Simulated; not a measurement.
## Pb₂CCl₂O₃: Coordination and 35Cl quadrupole coupling

Cell: an entry of the Crystallography Open Database (COD), its atoms then relaxed with PBE in this cell.

Space group P4/mbm (No. 127); a = 8.1600, c = 8.8830 Å.

```
site  Wyckoff  site symmetry       x       y       z
  Pb       8k            ..m  0.1666  0.6666  0.2624
   C       4g           m.2m  0.3218  0.8218  0.0000
Cl13       4e            4..  0.0000  0.0000  0.2511
Cl17       4h           m.2m  0.3538  0.8538  0.5000
 O21       4g           m.2m  0.2084  0.7084  0.0000
 O25       8k            ..m  0.3723  0.8723  0.1292
```

One atom of each set is listed.

Method: Kohn–Sham DFT, PBE, plane waves and PAW, scalar-relativistic, 420 eV cutoff, Γ-centred 3×3×3 k-points, Fermi–Dirac smearing 0.02 eV.

Q(35Cl) = -81.12 mb.

(1) Rank these Cl sites by |C_Q|, smallest first.
A. Cl13: 4 Pb at 3.04 Å
B. Cl17: 6 Pb at 3.02–3.32 Å

Answers

(1) B (6.19 MHz, η = 0.49), A (18.9 MHz, η = 0.00).

An axis of threefold or higher order runs through Cl13, so V_zz lies along it and η is zero. Like point charges on the first shell alone (each adding as 1/d³) would give the same order.

Without spin–orbit coupling the gradients at and beside Pb can be off by some per cent, at some sites by more.

The run behind this (32 atoms in its input) needed 3.4 min on one thread of Arm Neoverse V1, with a peak memory of 1.2 GiB. Command: `dft run input.yaml --threads 1 --pin off --max-ram 3072MiB --backend cpu --events-out ev --progress --plain --runs-dir out`. The host was shared with other jobs. The program was a development build.
